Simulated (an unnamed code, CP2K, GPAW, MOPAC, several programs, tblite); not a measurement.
# SrBi2O6 (P-31m) from semi-empirical methods to plane-wave DFT

SrBi2O6 (started from an entry of an open crystallographic database), relaxed with r2SCAN in the unnamed code, was computed with several methods. It is trigonal, P-31m (No. 162); a = 5.571 Å, c = 5.365 Å in the conventional setting, 16.02 Å³ an atom. Sr is surrounded by 6 O at 2.56 Å; Bi is surrounded by 6 O at 2.11 Å; O is surrounded by 2 Bi at 2.11 Å and 1 Sr at 2.56 Å. No spin polarisation and no zero-point or thermal motion.

Space group P-31m (No. 162). a = 5.571 Å, b = 5.571 Å, c = 5.365 Å, α = 90.00°, β = 90.00°, γ = 120.00°
```json
{"atom": "Sr", "site": "1a", "symmetry": "-3.m", "x": "0.0000", "y": "0.0000", "z": "0.0000"}
{"atom": "Bi", "site": "2d", "symmetry": "3.2", "x": "0.3333", "y": "0.6667", "z": "0.5000"}
{"atom": "O", "site": "6k", "symmetry": "..m", "x": "0.6295", "y": "0.0000", "z": "0.2830"}
```

Gaps and times are for a single point on this cell; volume and bulk modulus come from each method's own relaxation or energy curve at fixed shape, which is too stiff where a cell has free coordinates or axes. Times are rough, from shared hosts (Arm Neoverse V1), and each method has its own mesh and cell size. A dagger marks a closed or tiny gap in a crystal that DFT finds insulating: a failure of the method or a wrong SCF state. A double dagger marks a value from a curve with shape and coordinates held. GFN1-xTB (tblite): levels, charges or heat of formation failed a check of plausibility, so no values are given. PM6 (MOPAC), PM7 (MOPAC), GFN1-xTB (tblite), GFN2-xTB (tblite) treat a cluster of cells at its zone centre, which samples few k points: where these miss a band edge, the gap comes out too large for that reason alone. Gaps from k meshes are read at a limited set of points (mesh, symmetry points, PBE's band edges), so each method's own least gap may be somewhat smaller. xTB and the PM methods were fitted mostly to molecules, and can miss a solid's gap by electronvolts. Minimal bases can be far off for gaps. GLLB-SC's gap includes the derivative discontinuity. d marks a direct gap, i an indirect one (no mark: not told apart), a dash a value that wasn't computed or didn't pass its checks.

```csv
method,kind,gap (eV),own volume (Å³/atom),bulk modulus (GPa),atoms computed,processor time
PM6 (MOPAC),semi-empirical,5.84,–,–,72,–
light PBE (260 eV and a coarse mesh),light plane-wave,1.36 i,–,–,9,2.8 s
GFN1-xTB (tblite),tight binding,–,–,–,72,–
GFN2-xTB (tblite),tight binding,0.08†,–,–,72,–
PM7 (MOPAC),semi-empirical,3.56,17.27‡,83‡,72,–
PBE,semilocal,1.39 i,16.63,106‡,9,16 s
PBE/SZV (CP2K),small basis,0.35 i,–,–,9,–
r2SCAN,semilocal,1.77 i,16.02,124‡,9,34 s
PBE/DZVP (CP2K),small basis,1.27 i,17.34‡,96‡,9,–
GLLB-SC (GPAW),model potential,3.22,–,–,9,–
```

Against r2SCAN (1.77 eV) and with closed or daggered gaps left aside, the nearest gap at the points sampled is that of PBE (-0.38 eV) and the farthest that of PM6 (MOPAC) (+4.07 eV). r2SCAN is only a yardstick of convenience: semilocal gaps usually lie below measured ones, which GLLB-SC and hybrids aim to mend.

Volumes against r2SCAN's: PBE +3.8 %.

Spin-orbit coupling is left out; in compounds of Pb, Bi, Tl or Hg it can lower a gap by up to about 1 eV, split its edges or invert the bands.
